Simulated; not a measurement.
**EuMg (Pm-3m): majority and minority states**

```
Eu Mg
1.0
     4.04133    0.00000    0.00000
     0.00000    4.04133    0.00000
     0.00000    0.00000    4.04133
Eu Mg
1 1
Direct
  0.50000 0.50000 0.50000
  0.00000 0.00000 0.00000
```

The source of the geometry is a structure from the Materials Project; atoms and cell stay fixed.

Functional, mesh and filling: PBE, 8×8×8 k mesh, Fermi–Dirac smearing of 0.05 eV. LAPW is all-electron LAPW. Site moments are integrated in spheres about the atoms. Start moments (μB): Eu1 7. DFT+U (Dudarev's form): U = 4.0 eV on Eu f.

Density of states, smoothed by a Gaussian of 0.15 eV:

| E − E_F (eV) | majority (states/eV/cell) | minority (states/eV/cell) |
| --- | --- | --- |
| -7.00 | 0.00 | 0.00 |
| -6.60 | 0.00 | 0.00 |
| -6.20 | 0.00 | 0.00 |
| -5.80 | 0.00 | 0.00 |
| -5.40 | 0.00 | 0.00 |
| -5.00 | 0.05 | 0.00 |
| -4.60 | 0.13 | 0.06 |
| -4.20 | 0.18 | 0.13 |
| -3.80 | 0.24 | 0.18 |
| -3.40 | 0.33 | 0.25 |
| -3.00 | 0.50 | 0.35 |
| -2.60 | 0.69 | 0.55 |
| -2.20 | 0.53 | 0.64 |
| -1.80 | 9.32 | 0.30 |
| -1.40 | 7.02 | 0.25 |
| -1.00 | 0.78 | 0.33 |
| -0.60 | 1.04 | 0.71 |
| -0.20 | 0.77 | 0.97 |
| 0.20 | 1.21 | 0.72 |
| 0.60 | 0.73 | 0.90 |
| 1.00 | 0.55 | 0.79 |
| 1.40 | 1.24 | 0.45 |
| 1.80 | 1.07 | 0.80 |
| 2.20 | 1.58 | 1.26 |

Task: What spin moment does the cell carry?

Result: 7.31 μB. Site moments (μB): Eu1 7.17, Mg2 0.03.

Löwdin populations of d and f shells (filled inner shells left out):

| shell | up | down |
| --- | --- | --- |
| Eu1 5d | 1.12 | 0.83 |
| Eu1 4f | 6.97 | 0.00 |

Spin–orbit coupling is left out although heavy atoms are present. With open f shells a run can end in a state that isn't the lowest. None of this fixes the real material's magnetic order: only patterns that fit the cell were computed, at zero temperature, with a functional that can overstate moments.

Time and hardware: the run behind this (2 atoms in its input) took 14 s on one thread of Intel Xeon 6975P-C (Granite Rapids), with a peak memory of 0.5 GiB. The command was `dft run input.yaml --threads 1 --pin off --max-ram 3072MiB --backend cpu --events-out ev --progress --plain --runs-dir out`. The host was shared, so the time is rough. The program was a development build.
